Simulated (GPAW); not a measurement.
# MgCdS2 (P4/mmm) in GPAW: band structure with r2SCAN

Aim: the band structure of MgCdS2 with r2SCAN.

Everything below comes from runs of GPAW 26.7.0. Logs are shortened: lines on timing, memory, paths and dates and some standing lists are left out, and cuts for length are marked. The log counts tension as positive stress, the text compression.

**1. Starting point**

Symmetry: P4/mmm, No. 123, tetragonal system. Conventional cell: a = 3.808 Å, b = 3.808 Å, c = 5.386 Å, α = 90.00°, β = 90.00°, γ = 90.00°. Around Cd (site symmetry 4/mmm) lie 6 S at 2.69 Å. S (site symmetry 4/mmm) has 4 Cd at 2.69 Å and 2 Mg at 2.69 Å as nearest neighbours. Around S (site symmetry 4/mmm) lie 4 Mg at 2.69 Å and 2 Cd at 2.69 Å. Mg (site symmetry 4/mmm) has 6 S at 2.69 Å as nearest neighbours.

The cell comes from a database or a generator and needn't be the stable form of this composition.

**2. Band structure, r2SCAN**

Input file run.py:

```python
from ase import Atoms
from ase.dft.bandgap import bandgap
from ase.io import write
from ase.units import GPa
from gpaw import GPAW, PW

atoms = Atoms(['Cd', 'S', 'S', 'Mg'],
              cell=[[3.807676, 0.0, 0.0],
                    [0.0, 3.807676, 0.0],
                    [0.0, 0.0, 5.385704]],
              scaled_positions=[[0.0, 0.0, 0.0],
                                [0.5, 0.5, 0.0],
                                [0.0, 0.0, 0.5],
                                [0.5, 0.5, 0.5]],
              pbc=True)

calc = GPAW(mode=PW(800),
            xc='MGGA_X_R2SCAN+MGGA_C_R2SCAN',
            kpts={'size': (6, 6, 4), 'gamma': True},
            occupations={'name': 'fermi-dirac', 'width': 0.05},
            nbands=30,
            convergence={'density': 1e-05, 'energy': 1e-05},
            maxiter=150,
            txt='gpaw.txt')
atoms.calc = calc
energy = atoms.get_potential_energy()
forces = atoms.get_forces()
stress = atoms.get_stress()
calc.write('gs.gpw')
write('result.traj', atoms)
print(f'Energy: {energy:.6f} eV')
print('Forces (eV/A):')
print(forces.round(4))
print('Stress (GPa):', (stress / GPa).round(3))
print('Fermi level:', round(calc.get_fermi_level(), 4), 'eV')
print(f'Gap: {bandgap(calc)[0]:.4f} eV, direct: {bandgap(calc, direct=True)[0]:.4f} eV')

path = atoms.cell.bandpath('GXMGZRAZ,XR,MA', npoints=100, eps=1e-4)
bs_calc = calc.fixed_density(kpts=path, symmetry='off', nbands=47,
                             convergence={'bands': 'CBM+6.0', 'eigenstates': 1e-6}, txt='bands.txt')
bs = bs_calc.band_structure()
bs.write('bs.json')
print(f'Gap on the path: {bandgap(bs_calc)[0]:.4f} eV')
```

Potentials or basis: GPAW PAW data sets (gpaw-data 1.2.1), pw.

Started as:

```console
OMP_NUM_THREADS=1 python run.py
```

gpaw.txt:

```text
__  _  _
 | _ |_)|_||  |
 |__||  | ||/\| - 26.7.0

Input parameters:
  mode=PW(ecut=800.0),
  convergence={'density': 1e-05, 'energy': 1e-05},
  kpts=MonkhorstPack(size=(6, 6, 4), gamma=True),
  maxiter=150,
  nbands=30,
  occupations=Occupations(name='fermi-dirac', width=0.05),
  xc=XC(name='MGGA_X_R2SCAN+MGGA_C_R2SCAN')

Diagonalizing LCAO Hamiltonian
Converting LCAO to pw mode
   .--------.
  /|        |
 * |        |
 | |        |
 | |        |
 | |   Mg   |
 S |        |
 | .--------.
 |/    S   /
 Cd-------*

Atoms  # Å, Bohr magnetons
|   | symbol |        x |        y |        z |    initial magnetic moments |
|---|--------|----------|----------|----------|-----------------------------|
| 0 |     Cd | 0.000000 | 0.000000 | 0.000000 | ( 0.0000,  0.0000,  0.0000) |
| 1 |      S | 1.903838 | 1.903838 | 0.000000 | ( 0.0000,  0.0000,  0.0000) |
| 2 |      S | 0.000000 | 0.000000 | 2.692852 | ( 0.0000,  0.0000,  0.0000) |
| 3 |     Mg | 1.903838 | 1.903838 | 2.692852 | ( 0.0000,  0.0000,  0.0000) |

Unit cell  # Å
| periodic |        x |        y |        z |  lengths |    angles |
|----------|----------|----------|----------|----------|-----------|
|      yes | 3.807676 | 0.000000 | 0.000000 | 3.807676 | 90.000000 |
|      yes | 0.000000 | 3.807676 | 0.000000 | 3.807676 | 90.000000 |
|      yes | 0.000000 | 0.000000 | 5.385704 | 5.385704 | 90.000000 |

Number of symmetries: 16
Symmetry operations  # r_c * U_cc + t_c -> r_c
|    | kind |            matrix            |
|----|------|------------------------------|
|  0 |  E   |  1, 0, 0,  0, 1, 0,  0, 0, 1 |
|  1 |  σ   |  1, 0, 0,  0, 1, 0,  0, 0,-1 |
|  2 |  σ   |  1, 0, 0,  0,-1, 0,  0, 0, 1 |
|  3 |  C2  |  1, 0, 0,  0,-1, 0,  0, 0,-1 |
|  4 |  σ   |  0, 1, 0,  1, 0, 0,  0, 0, 1 |
|  5 |  C2  |  0, 1, 0,  1, 0, 0,  0, 0,-1 |
|  6 |  C4  |  0, 1, 0, -1, 0, 0,  0, 0, 1 |
|  7 |  S4  |  0, 1, 0, -1, 0, 0,  0, 0,-1 |
|  8 |  C4  |  0,-1, 0,  1, 0, 0,  0, 0, 1 |
|  9 |  S4  |  0,-1, 0,  1, 0, 0,  0, 0,-1 |
| 10 |  σ   |  0,-1, 0, -1, 0, 0,  0, 0, 1 |
| 11 |  C2  |  0,-1, 0, -1, 0, 0,  0, 0,-1 |
| 12 |  σ   | -1, 0, 0,  0, 1, 0,  0, 0, 1 |
| 13 |  C2  | -1, 0, 0,  0, 1, 0,  0, 0,-1 |
| 14 |  C2  | -1, 0, 0,  0,-1, 0,  0, 0, 1 |
| 15 |  i   | -1, 0, 0,  0,-1, 0,  0, 0,-1 |

BZ-sampling:
  Number of BZ points: 144
  Number of IBZ points: 30

  Monkhorst-Pack size: [6, 6, 4]
  Monkhorst-Pack shift: [0.08333333333333333, 0.08333333333333333, 0.125]

K-points  # in reciprocal-cell coordinates
|     |                                coordinates |     weight |
|-----|--------------------------------------------|------------|
|   0 | (  0.00000000,   0.00000000,   0.00000000) | 0.00694444 |
|   1 | (  0.00000000,   0.00000000,   0.25000000) | 0.01388889 |
|   2 | (  0.00000000,   0.00000000,   0.50000000) | 0.00694444 |
|   3 | (  0.16666667,   0.00000000,   0.00000000) | 0.02777778 |
|   4 | (  0.16666667,   0.00000000,   0.25000000) | 0.05555556 |
|   5 | (  0.16666667,   0.00000000,   0.50000000) | 0.02777778 |
|   6 | (  0.16666667,   0.16666667,   0.00000000) | 0.02777778 |
|   7 | (  0.16666667,   0.16666667,   0.25000000) | 0.05555556 |
|   8 | (  0.16666667,   0.16666667,   0.50000000) | 0.02777778 |
|   9 | (  0.33333333,   0.00000000,   0.00000000) | 0.02777778 |
| ... |                                            |            |
|  29 | (  0.50000000,   0.50000000,   0.50000000) | 0.00694444 |

Plane wave coefficients: 4088
Cutoff: 800.0 eV

Spin-components: 1 (collinear spins)
Bands:           30
Projectors:      21
Spin-degeneracy: 2
Datatype:        complex128

Parallelization:
  kpt:    1
  domain: 1
  band:   1

Density:
  Valence electrons: 34.0
  Components: 1
  Grid points: [25 25 36]
  Charge: 0.0  # |e|

Potential:
  Grid points: [25 25 36]

species:
  Cd:
    name:    Cadmium
    Z:       48.0
    valence: 12
    core:    36
    charge:  0.0  # [|e|]
    compensation charges:
      type: gauss
      rc: 0.38  # [Å]
      lmax: 2
    cutoffs:
      filter: 2.12  # [Å]
      core: 2.62  # [Å]
    projectors
    | kind |    occ | energy [eV] | rcut [Å] |
    |------|--------|-------------|----------|
    |   5s |  2.000 |      -5.655 |    1.191 |
    |   5p |  0.000 |      -1.186 |    1.228 |
    |   4d | 10.000 |     -11.739 |    1.164 |
    |    s |        |      21.556 |    1.191 |
    |    p |        |      26.026 |    1.228 |
    |    d |        |      15.473 |    1.164 |

    Using partial waves for Cd as LCAO basis

  S:
    name:    Sulfur
    Z:       16.0
    valence: 6
    core:    10
    charge:  0.0  # [|e|]
    compensation charges:
      type: gauss
      rc: 0.24  # [Å]
      lmax: 2
    cutoffs:
      filter: 1.77  # [Å]
      core: 1.66  # [Å]
    projectors
    | kind |    occ | energy [eV] | rcut [Å] |
    |------|--------|-------------|----------|
    |   3s |  2.000 |     -17.254 |    0.974 |
    |   3p |  4.000 |      -7.008 |    0.979 |
    |    s |        |       9.957 |    0.974 |
    |    p |        |      20.203 |    0.979 |
    |    d |        |       0.000 |    0.900 |

    Using partial waves for S as LCAO basis

  Mg:
    name:    Magnesium
    Z:       12.0
    valence: 10
    core:    2
    charge:  0.0  # [|e|]
    compensation charges:
      type: gauss
      rc: 0.33  # [Å]
      lmax: 2
    cutoffs:
      filter: 1.86  # [Å]
      core: 0.54  # [Å]
    projectors
    | kind |    occ | energy [eV] | rcut [Å] |
    |------|--------|-------------|----------|
    |   2s |  2.000 |     -79.840 |    1.090 |
    |   3s |  2.000 |      -4.705 |    1.090 |
    |   2p |  6.000 |     -46.613 |    1.085 |
    |   3p |  0.000 |      -1.330 |    1.085 |
    |    d |        |       0.000 |    1.037 |

    Using partial waves for Mg as LCAO basis

Reference energy: -179338.003020  # eV

eigensolver:
  PPCG
  Converge bands: occupied
  niter=2

density mixing:
  MSR1-Mixer
  Pratt-step length: 0.05
  Maximum mixing coefficient: 0.75
  Old densities: 10
  SVD Regularization: 0.005
  Good broyden scale: 1.0
  Trust region scale: 1.0
  Backstep threshold: 4.0
  History deletion threshold: 6.0
  Fourier metric: weight=20.0, sigma=0.015

occupation numbers:
  Fermi-Dirac:
    width: 0.0500  # eV

poisson solver:
  ecut: 6400.0  # eV

xc functional:
  name: MGGA_X_R2SCAN+MGGA_C_R2SCAN with 2 nearest neighbor stencil

convergence criteria:
- Maximum integral of absolute [dens]ity change: 1e-05 electrons / valence electron
- Maximum [total energy] change in last 3 cyles: 1e-05 eV / valence electron
- Maximum integral of absolute [eigenst]ate change: 4e-08 eV^2 / valence electron
maximum number of iterations: 150

SCF iterations
|iter     | |      energy | eigst |  dens |
|---------|-|-------------|-------|-------|
|iter:   1| |  -44.934412 | -0.18 |       |
|iter:   2| |  -39.949191 | -1.40 | -1.15 |
|iter:   3| |-207080316.554541 | +7.33 | -1.13 |
|iter:   4| |  -12.059427 | +2.08 | +2.89 |
|iter:   5| |  -39.494434 | +0.92 | -0.54 |
|iter:   6| |  -39.472110 | -0.93 | -1.88 |
|iter:   7| |  -39.477013 | -2.72 | -2.12 |
|iter:   8| |  -39.475417 | -3.90 | -2.46 |
|iter:   9| |  -39.474919 | -4.72 | -2.74 |
|iter:  10| |  -39.474876 | -5.31 | -3.17 |
|iter:  11| |  -39.474869c| -6.60 | -3.60 |
|iter:  12| |  -39.474866c| -7.08 | -3.90 |
|iter:  13| |  -39.474866c| -7.68c| -4.94 |
|iter:  14| |  -39.474866c| -8.20c| -5.18c|

Converged in 14 steps
Energy contributions relative to reference atoms: (reference = -179338.003020)

Energy contributions:
  Kinetic:          33.565069
  Coulomb:         -28.662893
  Zero:             -0.079229
  External:          0.000000
  Xc:              -44.297802
  Entropy:          -0.000021
  Spinorbit:         0.000000
  ----------------------------
  Free energy:     -39.474877
  Extrapolated:    -39.474866

dipole moment: (-24.541224, -24.541224, -34.720694)  # |e|*Ang

Fermi level: 5.489
Eigenvalues  # (at kpt = [0.000, 0.000, 0.000])
| band index |      eig [eV] | occ [0-2] |
|------------|---------------|-----------|
|          0 |       -73.538 |     2.000 |
|        ... |               |           |
|          9 |        -2.681 |     2.000 |
|         10 |        -2.248 |     2.000 |
|         11 |         0.558 |     2.000 |
|         12 |         2.799 |     2.000 |
|         13 |         2.799 |     2.000 |
|         14 |         4.303 |     2.000 |
[... 8 lines left out ...]
|         23 |        15.884 |     0.000 |
|         24 |        16.286 |     0.000 |
|        ... |               |           |
|         29 |        17.811 |     0.000 |

Gap: 0.704 eV
Transition (v -> c):
  (s=0, k=20, n=16, [0.50, 0.00, 0.50]) -> (s=0, k=27, n=17, [0.50, 0.50, 0.00])
Direct/indirect transitions are different
Direct gap: 1.957 eV
Transition at: (s=0, k=0, n=16, [0.00, 0.00, 0.00])

Forces  # eV/Ang
|        x |        y |       z |
|----------|----------|---------|
| -0.00000 |  0.00000 | 0.00000 |  # Cd   0
| -0.00000 | -0.00000 | 0.00000 |  # S    1
|  0.00000 |  0.00000 | 0.00000 |  # S    2
|  0.00000 |  0.00000 | 0.00000 |  # Mg   3

Stress tensor  # eV/Ang^3
|        x |        y |        z |
|----------|----------|----------|
| 0.009453 | 0.000000 | 0.000000 |
| 0.000000 | 0.009453 | 0.000000 |
| 0.000000 | 0.000000 | 0.009149 |

# Writing to gs.gpw (mode='')
```

It took 3 min on 1 thread of AMD EPYC 9R45 (Zen 5), shared host; peak memory 0.86 GiB.

Results:

- Free energy: -39.4749 eV
- Pressure: -1.5 GPa
- Band gap on the k mesh: 0.70 eV, indirect (least direct gap 1.96 eV)
- Band gap along the path: 0.70 eV, indirect (least direct gap 1.96 eV)

Levels at the corners of the path, in eV from the valence-band top:
```csv
point,band 15,band 16,band 17,band 18,band 19,band 20
Γ,-0.80,-0.79,-0.79,1.16,2.93,5.20
X,-2.39,-1.27,-0.12,5.20,5.20,6.45
M,-2.30,-2.30,-2.24,0.70,2.58,5.38
Γ,-0.80,-0.79,-0.79,1.16,2.93,5.20
Z,-1.73,-1.41,-1.41,3.74,4.57,5.64
R,-1.09,-0.09,0.00,4.10,4.20,6.39
A,-3.33,-2.94,-2.79,4.02,4.83,7.45
Z,-1.73,-1.41,-1.41,3.74,4.57,5.64
X,-2.39,-1.27,-0.12,5.20,5.20,6.45
R,-1.09,-0.09,0.00,4.10,4.20,6.39
M,-2.30,-2.30,-2.24,0.70,2.58,5.38
A,-3.33,-2.94,-2.79,4.02,4.83,7.45
```

Caveat: the PAW data sets were made with another functional, which shifts forces and pressure a little.
